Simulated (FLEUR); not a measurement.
**NbB2: equation of state with SCAN**

The system is NbB2.

```
Nb B
1.0
     3.08600    0.00000    0.00000
    -1.54300    2.67255    0.00000
     0.00000    0.00000    3.30600
Nb B
1 2
Cartesian
  0.0000 0.0000 0.0000
  1.5430 0.8909 1.6530
  0.0000 1.7817 1.6530
```

```
Program                  : FLEUR MaX-R8.1 (later development tree)
Task                     : equation of state
Functional               : SCAN
Potentials or basis      : all-electron
Basis                    : FLAPW
Kmax                     : 4.77 1/bohr
k mesh                   : 10 × 10 × 8
Occupations              : fermi-dirac, width 0.05 eV
Spin                     : no spin polarisation
Gmax                     : 14.8 1/bohr
Muffin-tin radii         : Nb 2.61, B 1.51 bohr
lmax                     : Nb 10, B 8
lnonsphr                 : Nb 10, B 8
Local orbitals a species : Nb 5, B 3
```

The equilibrium volume is 9.19 Å³/atom and the bulk modulus at fixed shape and positions is 300 GPa.

Energy against volume, from the lowest point:
```csv
volume (Å³/atom),energy (meV/atom)
8.543,46.47
8.725,22.62
9.089,0.00
9.452,5.99
9.634,17.95
```

Caveat: the meta-GGA is that of a development version, with a GGA for the radial functions and cores and without core tails; the cell was scaled at fixed shape and fractional positions, which overstates the stiffness of a crystal with free parameters, most of all of layers and chains.
